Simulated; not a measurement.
## MgTe: the effect of functional

Crystal: MgTe.

```
Te Mg
1.0
     0.00000    3.21031    3.21031
     3.21031    0.00000    3.21031
     3.21031    3.21031    0.00000
Te Mg
1 1
Direct
  0.25000 0.25000 0.25000
  0.00000 0.00000 0.00000
```

The cell comes from a database or a generator and needn't be the stable form of this composition.

The cell isn't the ideal one: volume scaled by 0.98.

Alike in all runs:

```yaml
Program: an electronic-structure code
Task: single point
Potentials_or_basis: all-electron LAPW, scalar-relativistic
Cutoff: 203 eV (chosen from the basis error)
Basis_error_allowed: 0.001 eV/atom
k_mesh: 7 × 7 × 7
Occupations: fermi-dirac, width 0.05 eV
Spin: no spin polarisation
```

Question: One run gave: gap on the mesh 2.39 eV; pressure 0.3 GPa. Which functional did it use?
A. r2SCAN
B. PBEsol
C. LDA

Answer: B.

```csv
functional,gap on the mesh (eV),pressure (GPa)
LDA,2.27,-0.9
PBEsol,2.39,0.3
r2SCAN,3.21,0.8
```

Caveats: spin-orbit coupling is left out, which moves the levels of the heavy elements; an odd mesh through Γ misses points on the zone boundary, where band edges often lie (some runs).

Wall times with 2 atoms in the input: LDA single point, 15 s; PBEsol single point, 15 s; r2SCAN single point, 21 s. They ran on one thread of Intel Xeon at 2.5 GHz (Skylake/Cascade Lake). Each time covers all that its run computed. The hosts were shared, and the program was a development build.
